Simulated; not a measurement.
**AlCo3: how the energy converges with the cutoff**

AlCo3, P1, a = 3.531 Å, b = 3.601 Å, c = 3.620 Å, α, β, γ = 89.6°, 90.4°, 88.9°. The program: PBE, PAW, cutoff varied, Γ-centred 8×8×8 mesh on 4 atoms, Gaussian smearing 0.10 eV; collinear spin, largest moment 1.4 μB. Single points at one geometry with displaced atoms, the cutoff alone changed; ΔE is the energy at zero smearing over the run at 600 eV. The runs up to 350 eV lie under the cutoff recommended for these PAW datasets.

| cutoff (eV) | ΔE (meV/atom) |
| --- | --- |
| 200 | 16299.91 |
| 250 | 3161.37 |
| 300 | 430.90 |
| 350 | ? |
| 420 | 2.77 |

Question: Assume ΔE falls exponentially with the cutoff, fit y = ln ΔE against x, the cutoff in eV, to the other rows, and predict the missing value.

Answer: y = 9.699, 8.059, 6.066, 1.019. Means x = 292.5, y = 6.2107; Σ(Δx)² = 26675, ΣΔxΔy = -1064; the slope is their ratio. y = 17.88 − 0.03990 x, a factor of ten per 58 eV. At 350 eV this gives ΔE = 50.15 meV/atom. The run gave 40.35, a ratio of 1.24. Between neighbouring rows the decay runs from a factor of ten per 49 eV to one per 70 eV, so one exponential is only a rough guide.

10 further runs of this set didn't finish or converge.

Cost: 6 runs of about 12 core-minutes in all, on Intel Xeon Platinum 8488C (Sapphire Rapids) (shared hosts).